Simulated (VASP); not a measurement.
The system is LuAs.

```
CELL_PARAMETERS angstrom
0.00000 2.83819 2.83819
2.83819 0.00000 2.83819
2.83819 2.83819 0.00000
ATOMIC_POSITIONS crystal
Lu 0.50000 0.50000 0.50000
As 0.00000 0.00000 0.00000
```

The cell is a database's computed one.

```yaml
Program: VASP 6.6.1
Task: relaxation of cell and atoms
Functional: vdW-DF
Potentials_or_basis: VASP PAW PBE potentials, release 64 (Lu, As)
Cutoff: 600 eV
k_mesh: 8 × 8 × 8
Occupations: fermi-dirac, width 0.05 eV
Spin: no spin polarisation
```

At the start: pressure 4.5 GPa; volume 22.86 Å³/atom.

Problem. Where does the relaxation end?

Solution. Over 6 steps the energy falls by 17.9 meV/atom and the volume is 24.19 Å³/atom (+5.8 %); space group Fm-3m (No. 225, to 0.05 Å).

Step by step:
```
step  energy change (eV)  largest force (eV/Å)  pressure (GPa)  volume (Å³)
   1              0.0000                0.0000            4.53        45.73
   2              0.1389                0.0000           -2.42        50.14
   3              0.0254                0.0000           -0.45        48.48
   4              0.0255                0.0000            0.10        48.21
   5              0.0254                0.0000            0.65        48.26
   6             -0.0359                0.0000           -0.05        48.39
```

Final structure:
```yaml
crystal:
  lattice:
    - [0.00000, 2.89221, 2.89221]
    - [2.89221, 0.00000, 2.89221]
    - [2.89221, 2.89221, 0.00000]
  atoms:
    - { symbol: Lu, position: [0.50000, 0.50000, 0.50000] }
    - { symbol: As, position: [0.00000, 0.00000, 0.00000] }
```

Caveat: the PAW data sets were made with another functional, which shifts forces and pressure a little.

Run time: the vdW-DF cell relaxation behind this (2 atoms in its input) took 7.7 min on one MPI rank of AMD EPYC 9R45 (Zen 5). Launch command: `mpirun -np 1 vasp_std > vasp.out`. The host was shared with other jobs.
